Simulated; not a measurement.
**Li2CaGeO4, a database entry at a rescaled volume**

```
O Ca Ge Li
1.0
    -2.59806    2.59806    3.33285
     2.59806   -2.59806    3.33285
     2.59806    2.59806   -3.33285
O Ca Ge Li
4 1 1 2
Direct
  0.34800 0.34800 0.39800
  0.65200 0.05000 0.00000
  0.95000 0.95000 0.60200
  0.05000 0.65200 0.00000
  0.50000 0.50000 0.00000
  0.00000 0.00000 0.00000
  0.75000 0.25000 0.50000
  0.25000 0.75000 0.50000
```

Level: r2SCAN, no spin polarisation; 500 eV; 7×7×7 Γ-centred mesh; fermi-dirac occupations (width 0.1 eV); the program, fixed geometry.

(1) Metal or insulator? Give the gap.

(2) What does the stress say?

(3) What is the formation energy?

(4) Which orbitals make up the band edges?

Origin: a database entry at a rescaled volume.

## Answers

(1) The gap is 4.88 eV, indirect (the least direct gap found is 5.03 eV).

(2) The pressure is -3.6 GPa (compression positive), so with the atoms held at these fractions the cell would first shrink.

(3) -2.44 eV an atom against the elements' usual phases (free molecules for gases, crystals otherwise, with no correction for O₂ or N₂), so it is bound against them; other compounds may still compete. Relaxing would lower it.

(4) Within 0.7 eV of the edges, the states project mainly on O p (97 %) below the gap and on Li s (29 %), O s (26 %) and O p (15 %) above it.

The run behind this (8 atoms in its input) needed 98 s of wall time on one thread (processor not recorded). The program was a development build.
